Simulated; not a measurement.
# AlPt3: the cost of one run

Program: an electronic-structure code. Level of theory: DFT PBE, scalar-relativistic, plane waves, PAW. These are calculated values, not measurements.

**1. Starting point**

Symmetry: P4/mbm, No. 127, tetragonal system. Conventional cell: a = 5.512 Å, b = 5.512 Å, c = 7.945 Å, α = 90.00°, β = 90.00°, γ = 90.00°. Al (site symmetry 2mm) has 10 Pt at 2.56 to 2.81 Å as nearest neighbours. Pt (site symmetry m2m) has 4 Al at 2.62 to 2.81 Å and 8 Pt at 2.76 to 2.81 Å as nearest neighbours. Around Pt (site symmetry 4) lie 4 Al at 2.76 Å and 8 Pt at 2.80 to 2.81 Å. Pt (site symmetry m2m) is surrounded by 2 Al at 2.56 Å and 8 Pt at 2.80 to 2.83 Å.

As a file:

```
Al Pt
1.0
     5.51219    0.00000    0.00000
     0.00000    5.51219    0.00000
     0.00000    0.00000    7.94495
Al Pt
4 12
Direct
  0.50000 0.00000 0.23757
  0.00000 0.50000 0.76243
  0.00000 0.50000 0.23757
  0.50000 0.00000 0.76243
  0.23350 0.73350 0.00000
  0.00000 0.00000 0.25365
  0.69093 0.19093 0.50000
  0.19093 0.30907 0.50000
  0.76650 0.26650 0.00000
  0.80907 0.69093 0.50000
  0.30907 0.80907 0.50000
  0.73350 0.76650 0.00000
  0.50000 0.50000 0.25365
  0.00000 0.00000 0.74635
  0.26650 0.23350 0.00000
  0.50000 0.50000 0.74635
```

It goes back to an entry of the Materials Project, which need not be the stable form.

It is the result of an earlier relaxation at this level (volume 15.09 Å³/atom; gap on the mesh: none (metal)).

**2. The cell under PBEsol**

input.yaml

```yaml
crystal:
  lattice:
    - [5.5121922472, 0.0, 0.0]
    - [0.0, 5.5121922472, 0.0]
    - [0.0, 0.0, 7.9449540492]
  atoms:
    - { symbol: Al, position: [0.5, 0.0, 0.2375690458] }
    - { symbol: Al, position: [0.0, 0.5, 0.7624309542] }
    - { symbol: Al, position: [0.0, 0.5, 0.2375690458] }
    - { symbol: Al, position: [0.5, 0.0, 0.7624309542] }
    - { symbol: Pt, position: [0.2334975429, 0.7334975429, 0.0] }
    - { symbol: Pt, position: [0.0, 0.0, 0.2536474339] }
    - { symbol: Pt, position: [0.6909345794, 0.1909345794, 0.5] }
    - { symbol: Pt, position: [0.1909345794, 0.3090654206, 0.5] }
    - { symbol: Pt, position: [0.7665024571, 0.2665024571, 0.0] }
    - { symbol: Pt, position: [0.8090654206, 0.6909345794, 0.5] }
    - { symbol: Pt, position: [0.3090654206, 0.8090654206, 0.5] }
    - { symbol: Pt, position: [0.7334975429, 0.7665024571, 0.0] }
    - { symbol: Pt, position: [0.5, 0.5, 0.2536474339] }
    - { symbol: Pt, position: [0.0, 0.0, 0.7463525661] }
    - { symbol: Pt, position: [0.2665024571, 0.2334975429, 0.0] }
    - { symbol: Pt, position: [0.5, 0.5, 0.7463525661] }
basis:
  ecutwfc: 420
kpoints:
  mp_grid: { grid: [8, 8, 6] }
hamiltonian:
  xc: pbesol
scf:
  occupations: { method: gaussian, width: 0.1 }
output:
  forces: true
  stress: true
  eigenvalues: true
relax:
  adjacent_minimum: "off"
  f_tol: 0.005
  max_steps: 50
  cell: { stress_tol: 0.05 }
```

Started as:

```
> dft run input.yaml --threads 4 --pin off --max-ram 10240MiB --backend cpu --events-out ev --progress --plain --runs-dir out
```

What time and memory should one allow on 4 threads of Arm Neoverse V1, shared host?

About 3.5 min, with a peak of 1.8 GiB.
